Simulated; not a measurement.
## Calculation log, NaH (Fm-3m) (bands, slopes and optics on a fine k mesh)

Level of theory: r²SCAN, all-electron LAPW, scalar-relativistic.

Cell and atoms were relaxed beforehand by PAW with this functional.

Command:

```sh
dft run input.yaml --threads 1 --pin off --max-ram 3072MiB --backend cpu --events-out ev --progress --plain --runs-dir out
```

Input:

```yaml
crystal:
  lattice:
    - [0.0, 2.39721534702, 2.39721534702]
    - [2.39721534702, 0.0, 2.39721534702]
    - [2.39721534702, 2.39721534702, 0.0]
  atoms:
    - { symbol: Na, position: [0.0, 0.0, 0.0] }
    - { symbol: H, position: [0.5, 0.5, 0.5] }
kpoints:
  mp_grid: { grid: [8, 8, 8] }
scf:
  occupations: { method: fixed }
hamiltonian:
  xc: r2scan
  pseudopotentials: { kind: all_electron, lapw: { basis_error: 0.001 } }
output:
  forces: true
  stress: true
  eigenvalues: true
  eigenstates:
    nscf_kmesh: { grid: [14, 14, 14] }
    de_dk: true
    e_range: [-9, 14.40126628073]
  optics:
    e_range: [0, 25]
    de: 0.2
    sigma: 0.1
    bands: { spectra_wanted_up_to: 25 }
    nscf_kmesh: { grid: [14, 14, 14] }
checkpoint:
  write: ck
  write_wavefunctions: false
```

Output:

```
Warning: RAYON_NUM_THREADS=1 ignored (pool sized by the plan → 1); use --threads N
LAPW: plane waves up to 6.445 Å⁻¹, error target 1.0e-3 eV per atom; small_component_spin mean_spin; H in spheres of 0.971 Å, 1 of its electrons in bands, Dirac shells []; Na in spheres of 1.426 Å, 9 of its electrons in bands, ...
Engine: dft, aarch64-unknown-linux-gnu
Pseudopotentials: kind: all_electron
Pseudopotential: Na, LAPW, valence charge 9, lapw/all_electron/scalar/gaussian/Na, Koelling and Harmon's equation, gaussian nucleus
Pseudopotential: H, LAPW, valence charge 1, lapw/all_electron/scalar/gaussian/H, Koelling and Harmon's equation, gaussian nucleus
Functional definition: r2SCAN
  parameter k0 = 0.174
  parameter k1 = 0.065
  parameter a1 = 4.9479
  exchange = r2scan_x(k0 = k0, k1 = k1, a1 = a1)
  correlation = r2scan_c
davidson cushion auto → on  (no smearing: the cushion is to keep the highest requested band from converging to the state above it; pin scf.eigensolver.cushion to override)
Crystal: 2 atoms, lattice volume = 27.552 Å³
Basis set: ecut = 158.2453006164701 eV, 137 PW (Γ), exchange–correlation at level 3
[... 21 lines left out ...]
SCF 1 converged in 8 iterations: F = -4438.859017 eV  dr2 = 8.60e-14
NSCF: frozen V_eff on 104 k-points
the basis was enlarged: its passes take 12.7 MiB over the memory plan, 1 of 1 planned eigensolver slots
NSCF: frozen V_eff on 1 k-points
NSCF: frozen V_eff on 1 k-points
NSCF: frozen V_eff on 104 k-points
SCF converged after 8 iterations
Free energy (F): -4438.859017 eV
Harris-Foulkes:  -4438.859017 eV  (|F-HF|=6.37e-12)
Internal energy: -4438.859017 eV  (E = F + TS)
E sigma→0 (E₀):  -4438.859017 eV
Fermi energy:    0.419084 eV
--- Per-component energies (eV) ---
  E_band       = -240.305243
  E_kinetic    = 4441.451691
  E_xc         = -404.377639
  E_electrostatic = -8475.933068  (all electrons and nuclei)
  E_smearing   = -0.000000  (= −TS)
  E_closure    = 0.000000  (closes the sum)
  Σ components = -4438.859017   (vs F -4438.859017, Δ=0.00e0)
  Basis errors (estimates in eV, not in F): energy 5.6e-4 per atom: plane waves 5.2e-4 (4.0e-4 summed), levels above the bands 0.0e0, relativity 4.4e-9, radial functions 4.1e-5, core shells 3.3e-15; eigenvalues (radial functions ...
--- Forces (eV/Å), atoms counted from 1 ---
  atom   1  Na     0.00000000    -0.00000000    -0.00000000
  atom   2  H     -0.00000000     0.00000000     0.00000000
  max |Σ_I F_I| component: 2.39e-30 eV/Å
--- Stress (GPa, compression-positive) ---
       -0.014350       0.000000      -0.000000
        0.000000      -0.014350      -0.000000
       -0.000000      -0.000000      -0.014350
  P = ⅓ Tr σ = -0.0144 GPa (-0.144 kbar)
--- Fermi surface from the table of eigenstates not read: on its mesh, or on one of the eight of every second point, the electrons fill whole bands (an insulator's do; a metal wants a denser output.eigenstates.nscf_kmesh) ---
```

Self-consistency was reached.

Head of eigenstates.tsv:

```
# spin	ik	k_frac_1	k_frac_2	k_frac_3	k_cart_x_inv_ang	k_cart_y_inv_ang	k_cart_z_inv_ang	n_plane_waves	band	set	set_size	e_ev	residual_ev	de_dk_x_ev_times_ang	de_dk_y_ev_t
# format = dft-eigenstates/6
# source = nscf_kmesh_points
# nscf_kmesh_grid = 14 14 14
# nscf_kmesh_shift = 0 0 0
# n_kpoints = 104
# n_rows = 427
# fermi_ev = 4.190835304161319e-1
# fermi_mp_grid = 8 8 8
# fermi_mp_shift = 0 0 0
# fermi_n_kpoints = 29
# fermi_n_bands = 9
# fermi_largest_filled_residual_ev = 1.6188488783531155e-6
# vbm_ev = 4.190835304161319e-1
# cbm_ev = 4.822071110126102e0
# band_edge_residuals_ev = 1.6188488783531155e-6 3.914853422105567e-7
# n_electrons = 1e1
# occupation_method = fixed
# xc_rung = meta_gga
# e_minus_fermi_range_ev = -9e0 1.440126628073e1
# overlap = augmented
# smooth_dims = 15 15 15
# scf_smooth_dims = 15 15 15
# fft_grid_basis = 1 0 0 0 1 0 0 0 1
# n_bands_solved = 12
# n_bands_printed_max = 9
# set_resolution_ev = 2.9633310833803045e-6
# degenerate_levels = group_imposed
```

**Dielectric function**

Independent-particle optical response of a crystal from Kohn-Sham bands on the fine mesh, no local fields or excitons; Cartesian axes as in the input.

```json
{
 "Fine mesh": "14, 14, 14",
 "Line width": "0.1 eV",
 "Further gaussian width": "0.3 eV"
}
```

```
photon energy (eV)  dielectric real xx  dielectric imag xx
               0.8                2.86                   0
               1.6               2.948                   0
               2.4               3.119                   0
               3.2               3.429                   0
                 4               4.045                   0
               4.8               5.894                0.25
               5.6               7.565                6.43
               6.4              -0.891               7.213
               7.2              -1.318               2.971
                 8              -0.944               1.776
               8.8              -0.624               1.202
               9.6              -0.038               0.954
              10.4               0.089               0.593
              11.2               0.151               0.661
                12               0.323               0.544
              12.8               0.302               0.391
              13.6                 0.4               0.283
              14.4               0.459               0.285
              15.2               0.534               0.208
                16                0.58               0.197
              16.8                 0.6               0.112
              17.6               0.674               0.094
              18.4               0.725               0.087
              19.2               0.748                0.07
                20               0.794                0.04
              20.8                0.84               0.049
              21.6               0.864                0.06
              22.4               0.899               0.079
              23.2                0.86                 0.1
                24               0.871               0.053
              24.8               0.891               0.054
```

**Optical constants**

Normal incidence from vacuum, light polarised along x.

- Fine mesh: 14, 14, 14
- Line width: 0.1 eV
- Further gaussian width: 0.3 eV

```
photon energy (eV)  refractive index  extinction  reflectivity  loss function  absorption (×10⁵ cm⁻¹)
               0.4             1.685           0        0.0651              0                       0
               0.8             1.691           0         0.066              0                       0
               1.2             1.702           0        0.0675              0                       0
               1.6             1.717           0        0.0697              0                       0
                 2             1.738           0        0.0727              0                       0
               2.4             1.766           0        0.0767              0                       0
               2.8             1.803           0        0.0821              0                       0
               3.2             1.852           0        0.0892              0                       0
               3.6             1.918           0        0.0989              0                       0
                 4             2.011           0        0.1128              0                       0
               4.4             2.158       0.002        0.1345         0.0003                   0.007
               4.8             2.428       0.051        0.1738         0.0072                   0.251
               5.2              2.82       0.394        0.2351         0.0338                   2.076
               5.6             2.957       1.087        0.2976         0.0652                    6.17
                 6             2.538       1.761          0.35         0.0982                   10.71
               6.4             1.786        2.02        0.3967         0.1366                    13.1
               6.8             1.192       1.804        0.4085         0.1967                   12.44
               7.2             0.983       1.511        0.3675         0.2812                   11.03
               7.6             0.869       1.384        0.3575         0.3371                   10.66
                 8             0.731       1.216        0.3466          0.439                   9.857
               8.4             0.713       1.109        0.3153         0.5233                   9.444
               8.8             0.604       0.995        0.3216         0.6553                   8.871
               9.2              0.57       0.747        0.2456          1.092                   6.965
               9.6             0.677       0.704        0.1815          1.047                   6.853
                10             0.607       0.636        0.1869          1.292                   6.444
              10.4             0.586       0.505        0.1538          1.651                   5.326
              10.8             0.683       0.485        0.1096          1.346                   5.312
              11.2             0.644       0.513        0.1316          1.438                   5.828
              11.6             0.642       0.407        0.1026          1.564                   4.788
                12             0.691       0.393         0.083           1.36                   4.785
              12.4             0.641       0.395        0.0997          1.574                   4.959
              12.8             0.631        0.31        0.0841            1.6                   4.018
              13.2             0.655       0.272        0.0686          1.409                   3.639
              13.6             0.667       0.212        0.0552           1.18                   2.924
                14             0.722       0.202        0.0394         0.9252                   2.869
              14.4             0.707       0.202        0.0429         0.9764                   2.942
              14.8             0.724       0.143        0.0323         0.6982                   2.147
              15.2             0.744        0.14        0.0278         0.6331                   2.151
              15.6             0.757       0.124        0.0239         0.5402                   1.953
                16             0.772       0.128        0.0216         0.5255                    2.07
              16.4             0.755       0.105        0.0229         0.4684                   1.744
              16.8             0.778       0.072        0.0172          0.301                   1.228
              17.2             0.808       0.063        0.0125         0.2346                    1.09
              17.6             0.823       0.057        0.0104         0.2036                   1.022
                18             0.843       0.054        0.0081         0.1773                   0.977
              18.4             0.853       0.051        0.0071         0.1634                   0.952
              18.8             0.856       0.045        0.0066         0.1426                   0.858
              19.2             0.866        0.04        0.0057         0.1237                   0.784
              19.6             0.874       0.032        0.0048         0.0954                   0.635
                20             0.891       0.022        0.0034         0.0634                   0.456
              20.4             0.905       0.025        0.0027         0.0671                   0.514
              20.8             0.917       0.027        0.0021         0.0687                   0.559
              21.2             0.925       0.032        0.0018         0.0797                   0.678
              21.6              0.93       0.032        0.0016         0.0802                   0.709
                22             0.938       0.035        0.0013         0.0844                   0.779
              22.4             0.949       0.042        0.0011         0.0968                   0.944
              22.8             0.944       0.053        0.0016         0.1259                   1.233
              23.2             0.929       0.054        0.0021         0.1337                    1.27
              23.6             0.926       0.039        0.0019         0.0975                   0.928
                24             0.934       0.028        0.0014          0.069                   0.684
              24.4             0.942       0.029        0.0011         0.0683                   0.708
              24.8             0.945       0.029         0.001          0.068                   0.721
```

**Optical peaks**

Highest local maxima between 0.6 eV and the top less 1.5 eV.

| Property | Result |
| --- | --- |
| Fine mesh | 14, 14, 14 |
| Window top | 25 eV |
| Line width | 0.1 eV |
| Further gaussian width | 0.3 eV |
| Highest loss peak energy x | 12.62 eV |
| Highest loss peak height x | 1.671 |
| Highest eps2 peak energy x | 6.031 eV |
| Highest eps2 peak height x | 8.937 |
| Dielectric electronic (x, y, z) | 2.829, 2.829, 2.829 |
| Refractive index at 1 eV, x-polarised | 1.696 |
| Refractive index at 2 eV, x-polarised | 1.738 |

Keep in mind: semilocal gaps are low, and what follows the gap (onsets, screening, light masses) shifts with it; spectra summed at the mesh points alone.

Time and hardware: 16 s on 1 thread of Arm Neoverse V2 (shared host), peak memory 0.26 GiB.
